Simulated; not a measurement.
Ti6O: a faulty run and its cure

Someone meant to compute Ti6O with PBE, plane waves and PAW and wrote this input.

```yaml
crystal:
  lattice:
    - [2.7146779363, 0.0, 0.0]
    - [-1.3573389682, 2.350980056, 0.0]
    - [0.0, 0.0, 2.50829898]
  atoms:
    - { symbol: Ti, position: [0.333, 0.0, 0.25] }
    - { symbol: Ti, position: [0.0, 0.333, 0.25] }
    - { symbol: Ti, position: [0.667, 0.667, 0.25] }
    - { symbol: Ti, position: [0.0, 0.667, 0.75] }
    - { symbol: Ti, position: [0.667, 0.0, 0.75] }
    - { symbol: Ti, position: [0.333, 0.333, 0.75] }
    - { symbol: O, position: [0.0, 0.0, 0.0] }
basis:
  ecutwfc: 420
kpoints:
  mp_grid: { grid: [12, 12, 8] }
hamiltonian:
  xc: pbe
scf:
  occupations: { method: gaussian, width: 0.1 }
  max_iter: 98
output:
  forces: true
  stress: true
  eigenvalues: true
```

Command:

```bash
dft run input.yaml --threads 2 --pin off --max-ram 5120MiB --backend cpu --events-out ev --progress --plain --runs-dir out
```

From the log (HF is the Harris–Foulkes energy, dr2 the density residual in eV):

```text
Pseudopotential: Ti, paw, valence charge 12, recommended cutoff 420 eV (normal)
Pseudopotential: O, paw, valence charge 6, recommended cutoff 420 eV (normal)
Crystal: 7 atoms, lattice volume = 16.008 Å³
Basis set: ecut = 420 eV, 315 PW (Γ), exchange–correlation on 40×40×36 points (8 copies of the dense FFT grid, shifted against one another)
Bands: 47, of which v1, the nominal top of the filled ones, is band 39 counted from 1 (38 counted from 0)
Symmetry: 12 space group operations
Space group: P-31m (ITA 162), of the structure as read, at distance tolerance 2.5e-5 Å
k-points: 131 of 1152
Initial density: superposition of atomic densities, corrected by the library's trained network
SCF iter   1: HF=-15073.815977 eV  Δρ=1.21e0  dr2=1.34e2
SCF iter   2: HF=-15138.769210 eV  Δρ=8.70e-1  dr2=1.34e2
SCF iter   3: HF=-15085.466597 eV  Δρ=1.89e-1  dr2=4.37e0
SCF iter   4: HF=-15086.480268 eV  Δρ=5.23e-2  dr2=2.00e-1
   ...
SCF iter   7: HF=-15086.647509 eV  Δρ=1.05e-3  dr2=5.50e-5
SCF iter   8: HF=-15086.647523 eV  Δρ=1.57e-4  dr2=1.39e-6
SCF iter   9: F=-15086.647524 eV  HF=-15086.647524 eV  Δρ=2.10e-5  dr2=1.77e-8
SCF 1 converged in 9 iterations: F = -15086.647524 eV  dr2 = 1.77e-8
SCF converged after 9 iterations
Free energy (F): -15086.647524 eV
E sigma→0 (E₀):  -15086.643714 eV
Entropy (-TS):   -0.007620 eV (-1.089 meV/atom)
Fermi energy:    87.642776 eV
--- Forces (eV/Å), atoms counted from 1 ---
  atom   1  Ti    77.15969200     0.00000000    54.44883207
  atom   2  Ti   -38.57984600    66.82225342    54.44883207
  atom   3  Ti   -38.57984600   -66.82225342    54.44883207
  atom   4  Ti    38.57984600   -66.82225342   -54.44883207
  atom   5  Ti   -77.15969200    -0.00000000   -54.44883207
  atom   6  Ti    38.57984600    66.82225342   -54.44883207
  atom   7  O     -0.00000000    -0.00000000     0.00000000
--- Stress (GPa, compression-positive) ---
     8807.955518       0.000000      -0.000000
        0.000000    8807.955518      -0.000000
       -0.000000      -0.000000    9006.776366
  P = ⅓ Tr σ = 8874.2291 GPa (88742.291 kbar)
```

Question: The run finished without an error. What is wrong all the same?

Answer: The fault is lattice vectors converted from bohr twice. Every length is 0.529 of its true value, so the cell is crushed to 15 % of its volume. The cure is the vectors in angstrom.

Fix (which also takes the iteration limit of the reference run):

```diff
 crystal:
   lattice:
-    - [2.7146779363, 0.0, 0.0]
-    - [-1.3573389682, 2.350980056, 0.0]
-    - [0.0, 0.0, 2.50829898]
+    - [5.1299998608, 0.0, 0.0]
+    - [-2.5649999304, 4.4427102009, 0.0]
+    - [0.0, 0.0, 4.74]
 scf:
-  max_iter: 98
```

The mended run converges, with a pressure of -0.23 GPa, a largest force of 0.486 eV/Å, no gap. The faulty run's energy lay 68.84 eV per atom higher.

The mended run took 50 s on 2 threads of Intel(R) Xeon(R) Processor @ 2.50GHz (Skylake/Cascade Lake) (shared host), peak memory 0.73 GiB.